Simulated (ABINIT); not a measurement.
GaP:

```xyz
4
Lattice="3.8417 0.0000 0.0000 -1.9209 3.3270 0.0000 0.0000 0.0000 6.3329" Properties=species:S:1:pos:R:3 pbc="T T T"
Ga    0.0000    2.2180    0.0003
Ga    1.9209    1.1090    3.1668
P     0.0000    2.2180    2.3682
P     1.9209    1.1090    5.5346
```

Measurements of this composition are mostly on another form, of space group No. 216.

```yaml
Program: ABINIT 10.8.3 (patched build)
Task: relaxation of cell and atoms
Functional: LDA
Potentials_or_basis: PseudoDojo NC SR LDA v0.4.1 standard
Cutoff: 1088 eV
k_mesh: 6 × 6 × 3
Occupations: fermi-dirac, width 0.05 eV
Spin: no spin polarisation
```

At the start: pressure -2.9 GPa; volume 20.24 Å³/atom.

Question: How do energy, volume and symmetry change on relaxing?

Answer: Over 8 steps the energy falls by 6.5 meV/atom and the volume is 19.54 Å³/atom (-3.4 %); space group P6_3mc (No. 186, to 0.05 Å).

Step by step:
| step | energy change (eV) | largest force (eV/Å) | pressure (GPa) | volume (Å³) |
| --- | --- | --- | --- | --- |
| 1 | 0.0000 | 0.0063 | -2.90 | 80.94 |
| 2 | -0.0114 | 0.0023 | -2.20 | 80.23 |
| 3 | -0.0258 | 0.0084 | 0.12 | 78.07 |
| 4 | -0.0258 | 0.0064 | 0.00 | 78.18 |
| 5 | -0.0258 | 0.0052 | 0.00 | 78.18 |
| 6 | -0.0258 | 0.0009 | 0.00 | 78.18 |
| 7 | -0.0258 | 0.0009 | 0.00 | 78.18 |
| 8 | -0.0258 | 0.0001 | 0.00 | 78.18 |

Final structure:
```xyz
4
Lattice="3.7971 0.0000 0.0000 -1.8986 3.2884 0.0000 0.0000 0.0000 6.2611" Properties=species:S:1:pos:R:3 pbc="T T T"
Ga    0.0000    2.1923    0.0007
Ga    1.8986    1.0961    3.1313
P     0.0000    2.1923    2.3409
P     1.8986    1.0961    5.4715
```

Caveat: an odd mesh through Γ misses points on the zone boundary, where band edges often lie.

The LDA cell relaxation behind this (4 atoms in its input) took 3.4 min of wall time on 4 MPI ranks of Arm Neoverse V2. The command was `mpirun --bind-to none -np 4 abinit run.abi > log 2>&1`. The host was shared with other jobs, which can slow a run.
